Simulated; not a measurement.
# BaSn$_{2}$: computed DOS

Space group P-3m1 (No. 164). a = 4.652 Å, b = 4.652 Å, c = 5.546 Å, α = 90.00°, β = 90.00°, γ = 120.00°
```csv
atom,site,symmetry,x,y,z
Ba,1b,-3m.,0.0000,0.0000,0.5000
Sn,2d,3m.,0.6667,0.3333,0.8969
```

The runs use the primitive cell with vectors (4.652, 0.000, 0.000), (-2.326, 4.029, 0.000), (0.000, 0.000, 5.546) Å, to which the k mesh refers.

The cell is a measured one (Crystallography Open Database entry 8102994); the temperature and pressure of the measurement aren't taken into account, and nothing was relaxed.

Spin–orbit coupling is left out, though it moves levels of the heavy atoms by tenths of an eV or more.

The calculation used an electronic-structure code, DFT, PBE, all-electron LAPW, scalar-relativistic.

Sampling and basis: a Γ-centred 8×8×6 k mesh, Fermi–Dirac smearing of 0.08 eV, basis error target 0.5 meV/atom, no spin polarisation.

States per eV and cell, averaged over 0.4 eV, from -9.8 to 2.8 eV, with energies (bin centres) from the Fermi level; empty bins are left out. 

| E (eV) | total |
| --- | --- |
| -9.7 | 0.25 |
| -9.3 | 0.87 |
| -8.9 | 1.06 |
| -8.5 | 1.36 |
| -8.1 | 1.24 |
| -7.7 | 0.23 |
| -7.3 | 0.13 |
| -6.9 | 1.00 |
| -6.5 | 1.12 |
| -6.1 | 0.76 |
| -5.7 | 0.64 |
| -5.3 | 0.73 |
| -4.9 | 0.43 |
| -4.5 | 0.17 |
| -4.1 | 0.02 |
| -3.7 | 0.10 |
| -3.3 | 0.62 |
| -2.9 | 2.62 |
| -2.5 | 2.08 |
| -2.1 | 3.37 |
| -1.7 | 1.98 |
| -1.3 | 1.85 |
| -0.9 | 1.63 |
| -0.5 | 0.67 |
| -0.1 | 0.09 |
| 0.3 | 0.43 |
| 0.7 | 2.05 |
| 1.1 | 3.01 |
| 1.5 | 3.08 |
| 1.9 | 3.65 |
| 2.3 | 4.58 |
| 2.7 | 3.69 |

Run time: the run behind this (3 atoms in its input) took 84 s on one thread (processor not recorded). The program was a development build.
